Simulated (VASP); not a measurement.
# MgZnO2 (R-3m) in VASP: settings compared, part 2 of 2

VASP 6.6.1. The steps go on from the part before.

## Step 3: Relaxation of cell and atoms, PBE

This run uses another cell than the first one, of 9.92 Å³/atom, 1.004 times its volume.

File INCAR:

```
PREC = Accurate
ENCUT = 600
EDIFF = 1E-6
ISMEAR = -1
SIGMA = 0.02
LREAL = False
LASPH = True
NELM = 100
ALGO = Normal
ISIF = 3
LWAVE = False
LCHARG = False
GGA = PE
IBRION = 2
NSW = 80
EDIFFG = -0.005
```

File KPOINTS:

```
Automatic mesh
0
Gamma
  8 8 8
```

File POSCAR:

```
MgZnO2
1.0
    1.5218139929      0.8786197184      4.9464700837
   -1.5218139929      0.8786197184      4.9464700837
    0.0000000000     -1.7572394369      4.9464700837
Mg Zn O
1 1 2
Direct
    0.0000000000      0.0000000000      0.0000000000
    0.5000000000      0.5000000000      0.5000000000
    0.2529130000      0.2529130000      0.2529130000
    0.7470870000      0.7470870000      0.7470870000
```

Potentials or basis: VASP PAW PBE potentials, release 64 (Mg, Zn, O).

The run is started by

```console
> cat potpaw_PBE.64/Mg/POTCAR potpaw_PBE.64/Zn/POTCAR potpaw_PBE.64/O/POTCAR > POTCAR
> mpirun -np 1 vasp_std > vasp.out
```

OUTCAR:

```text
PREC = Accurate
   ENCUT = 600
   EDIFF = 1E-6
   ISMEAR = -1
   LREAL = False
   LASPH = True
   NELM = 100
   ISIF = 3
   GGA = PE
   IBRION = 2
   NSW = 80
   EDIFFG = -0.005

 ion  position               nearest neighbor table
   1  0.000  0.000  0.000-   4 2.12   3 2.12   4 2.12   4 2.12   3 2.12   3 2.12   2 3.03   2 3.03
                             2 3.03   2 3.03   2 3.03   2 3.03
   2  0.500  0.500  0.500-   3 2.17   4 2.17   3 2.17   3 2.17   4 2.17   4 2.17   1 3.03   1 3.03
                             1 3.03   1 3.03   1 3.03   1 3.03
   3  0.253  0.253  0.253-   1 2.12   1 2.12   1 2.12   2 2.17   2 2.17   2 2.17
   4  0.747  0.747  0.747-   1 2.12   1 2.12   1 2.12   2 2.17   2 2.17   2 2.17

  LATTYP: Found a trigonal (rhomboedric) cell.
 ALAT       =     5.2493291693
 COS(alpha) =     0.8319085870

  Lattice vectors:

[... 270 lines left out ...]

 E-fermi :   3.0582     XC(G=0): -11.5366

 val. band max:        2.6705292952   @ k =   0.5000   0.5000   0.5000
 cond. band min:       5.0759956982   @ k =   0.0000   0.0000   0.0000
 fundamental gap:      2.4054664030
 Fermi energy:         3.0581619900

 k-point     1 :       0.0000    0.0000    0.0000
  band No.  band energies     occupation
      1     -15.0351      2.00000
      2     -13.7743      2.00000
      3      -3.3817      2.00000
      4      -2.1087      2.00000
      5      -2.1087      2.00000
      6      -1.5135      2.00000
[... 457 lines left out ...]
      4      -2.0174      2.00000
      5      -1.9928      2.00000
      6      -1.9550      2.00000
[... 9 lines left out ...]
     16      13.1997      0.00000
     17      13.8000      0.00000

 [... further k-points ...]

------------------------ aborting loop because EDIFF is reached ----------------------------------------

  FORCE on cell =-STRESS in cart. coord.  units (eV):
  Direction    XX          YY          ZZ          XY          YZ          ZX
  --------------------------------------------------------------------------------------
  -------------------------------------------------------------------------------------
  Total        0.0185126      0.0185126     -0.0173998      0.0000000      0.0000000      0.0000000
  in kB        0.7510212      0.7510212     -0.7058777      0.0000000      0.0000000      0.0000000
  external PRESSURE =       0.2653882 kB  Pullay stress =       0.0000000 kB
[... 19 lines left out ...]
  FREE ENERGIE OF THE ION-ELECTRON SYSTEM (eV)
  ---------------------------------------------------
  free  energy   TOTEN  =       -20.5631573026 eV

  energy  without entropy=      -20.5631573025  energy(sigma->0) =      -20.56315730

 reached required accuracy - stopping structural energy minimisation
```

CONTCAR:

```text
MgZnO2
   1.00000000000000
     1.5196545177692931    0.8773729448521927    4.9368013176055960
    -1.5196545177692931    0.8773729448521927    4.9368013176055960
     0.0000000000000000   -1.7547458898040482    4.9368013176055614
  Mg              Zn              O
     1     1     2
Direct
     0.0000000000000000    0.0000000000000000    0.0000000000000000
     0.5000000000000000    0.5000000000000000    0.5000000000000000
     0.2528855212026130    0.2528855212026130    0.2528855212026130
     0.7471144787973870    0.7471144787973870    0.7471144787973870

  0.00000000E+00  0.00000000E+00  0.00000000E+00
  0.00000000E+00  0.00000000E+00  0.00000000E+00
  0.00000000E+00  0.00000000E+00  0.00000000E+00
  0.00000000E+00  0.00000000E+00  0.00000000E+00
```

It took 1.9 min on 1 thread of Intel Xeon 6975P-C (Granite Rapids), shared host; peak memory 0.3 GiB.

Results:

| Quantity | Value |
| --- | --- |
| Free energy | -20.5632 eV |
| Relaxed volume | 9.87 Å³/atom |
| Relaxed cell | a = 5.239 Å, b = 5.239 Å, c = 5.239 Å, α = 33.72°, β = 33.72°, γ = 33.72° |
| Space group after relaxing (to 0.05 Å) | R-3m (No. 166) |
| Energy gained by relaxing | 0.1 meV/atom |
| Ionic steps | 3 |
| Pressure after relaxing | 0.0 GPa |
| Band gap on the k mesh | 2.41 eV, indirect (least direct gap 2.73 eV) |

The path:
| step | energy change (eV) | largest force (eV/Å) | pressure (GPa) | volume (Å³) |
| --- | --- | --- | --- | --- |
| 1 | 0.0000 | 0.0120 | -0.76 | 39.68 |
| 2 | -0.0004 | 0.0038 | 0.35 | 39.42 |
| 3 | -0.0005 | 0.0017 | 0.03 | 39.49 |

Final structure:
```yaml
crystal:
  lattice:
    - [1.51965, 0.87737, 4.93680]
    - [-1.51965, 0.87737, 4.93680]
    - [0.00000, -1.75475, 4.93680]
  atoms:
    - { symbol: Mg, position: [0.00000, 0.00000, 0.00000] }
    - { symbol: Zn, position: [0.50000, 0.50000, 0.50000] }
    - { symbol: O, position: [0.25289, 0.25289, 0.25289] }
    - { symbol: O, position: [0.74711, 0.74711, 0.74711] }
```

Levels at points of the mesh, in eV from the valence-band top:
| k point | band 11 | band 12 | band 13 | band 14 | band 15 | band 16 |
| --- | --- | --- | --- | --- | --- | --- |
| (0.00, 0.00, 0.00) | -0.62 | -0.32 | -0.32 | 2.41 | 6.48 | 11.03 |
| (0.50, 0.00, 0.00) | -1.61 | -1.19 | -0.62 | 6.88 | 8.00 | 10.56 |
| (0.50, 0.50, 0.00) | -1.95 | -0.24 | -0.14 | 6.05 | 6.42 | 10.11 |
| (0.50, 0.50, 0.50) | -0.99 | 0.00 | 0.00 | 4.72 | 5.68 | 12.10 |

A k mesh can miss the band edges.

## Step 4: Single point, LDA

This run uses another cell than the first one, of 9.50 Å³/atom, 0.961 times its volume.

File INCAR:

```
  ALGO = Normal
  EDIFF = 1E-6
  ENCUT = 520
  ISIF = 2
  ISMEAR = 0
  LASPH = True
  LCHARG = False
  LREAL = False
  LWAVE = False
  NBANDS = 21
  NELM = 100
  PREC = Accurate
  SIGMA = 0.01
```

File KPOINTS:

```
k-points
0
Gamma
  10 10 10
```

File POSCAR:

```
MgZnO2
1.0
    1.5003450122      0.8662245967      4.8749659892
   -1.5003450122      0.8662245967      4.8749659892
    0.0000000000     -1.7324491933      4.8749659892
Mg Zn O
1 1 2
Direct
    0.0000000000      0.0000000000      0.0000000000
    0.5000000000      0.5000000000      0.5000000000
    0.2522540991      0.2522540991      0.2522540991
    0.7477459009      0.7477459009      0.7477459009
```

Potentials or basis: VASP PAW LDA potentials, release 64 (Mg, Zn, O).

The run is started by

```console
> cat potpaw_LDA.64/Mg/POTCAR potpaw_LDA.64/Zn/POTCAR potpaw_LDA.64/O/POTCAR > POTCAR
> mpirun -np 1 vasp_std > vasp.out
```

Wall time 89 s (1 thread of Intel Xeon 6975P-C (Granite Rapids), shared host); peak memory 0.27 GiB.

Results (log left out):

```
Free energy            : -23.8793 eV
Pressure               : -6.9 GPa
Largest force          : 0.018 eV/Å
Band gap on the k mesh : 2.62 eV, indirect (least direct gap 2.96 eV)
```

Forces in eV/Å, atoms in the order of the input:
```
Mg   0.000  0.000  0.000
Zn   0.000  0.000  0.000
O    0.000  0.000 -0.018
O    0.000  0.000  0.018
```

Stress tensor (GPa, compression positive):
```
-6.64  0.00  0.00
 0.00 -6.64  0.00
 0.00  0.00 -7.33
```

Levels at points of the mesh, in eV from the valence-band top:
```csv
k point,band 9,band 10,band 11,band 12,band 13,band 14,band 15,band 16,band 17,band 18
"(0.00, 0.00, 0.00)",-0.72,-0.72,-0.71,-0.34,-0.34,2.62,6.46,11.19,14.04,14.04
"(0.50, 0.00, 0.00)",-3.18,-2.79,-1.80,-1.22,-0.64,7.06,8.06,10.57,10.66,11.47
"(0.50, 0.50, 0.00)",-3.50,-2.16,-2.13,-0.25,-0.15,6.16,6.44,9.95,11.55,11.57
"(0.50, 0.50, 0.50)",-3.09,-1.10,-1.10,0.00,0.00,4.91,5.80,11.95,12.36,14.47
```

## Step 5: Overview

| task | level | potentials or basis | cell | k mesh | cutoff (eV) | smearing | gap on the mesh (eV) | pressure (GPa) | largest force (eV/Å) |
| --- | --- | --- | --- | --- | --- | --- | --- | --- | --- |
| single point | PBE | VASP PAW PBE potentials, release 64 (Mg, Zn, O) | R-3m, 9.89 Å³/atom | 8 × 8 × 8 | 520 | fermi-dirac 0.02 eV | 2.40 | 0.1 | 0.07 |
| relaxation of cell and atoms | PBE | VASP PAW PBE potentials, release 64 (Mg, Zn, O) | relaxed | 8 × 8 × 8 | 600 | fermi-dirac 0.02 eV | 2.41 | 0.0 | - |
| single point | LDA | VASP PAW LDA potentials, release 64 (Mg, Zn, O) | R-3m, 9.5 Å³/atom | 10 × 10 × 10 | 520 | gaussian 0.01 eV | 2.62 | -6.9 | 0.02 |

Alike in all rows: no spin polarisation.

Total energies depend on the potentials used, so only differences within one code and one set of settings carry meaning.
